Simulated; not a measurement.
A crystal relaxed with r2SCAN in a plane-wave code has space group R-3m:H (No. 166) and a = 4.225 Å, c = 19.847 Å.

```csv
atom,site,x,y,z
Na,3b,0.6667,0.3333,0.8333
Xx,3a,0.0000,0.0000,0.0000
S,6c,0.0000,0.0000,0.7456
```

The r2SCAN gap is indirect, 2.92 eV (Γ–S₀ (0.24 of the way from Γ) to F), below the direct gap of 3.34 eV at F. The PBE gap is indirect, 2.57 eV (Γ–S₀ (0.20 of the way from Γ) to F), below the direct gap of 2.96 eV at F. Meshes: r2SCAN 8×8×8, PBE 8×8×8.

Task: Which element is Xx?
A. Sc
B. Y
C. La
D. Lu

Result: C. Xx is La: NaLaS2 (R-3m) from a database structure. Around Na lie 6 S at 3.00 Å; around La lie 6 S at 2.90 Å; around S lie 3 La at 2.90 Å and 3 Na at 3.00 Å.

No spin polarisation and no zero-point or thermal motion.

The runs are scalar-relativistic, without spin-orbit coupling.

Where an edge lies off the special points, it is a point of the mesh or the k point where a search put PBE's edge or least direct gap, reused for the other functionals, whose own edges may lie a little apart; PBE's own value is read along its path and can be a few hundredths of an eV high.

Wall-clock times with 4 atoms in the input: PBE band structure, 6 s; PBE relaxation, 11 s; r2SCAN single point, 12 s; r2SCAN relaxation, 23 s. They ran on 2 threads of Intel Xeon Platinum 8488C (Sapphire Rapids). The times give a sense of scale, and aren't a controlled comparison. The hosts were shared, so the times are rough. The program was a development build.
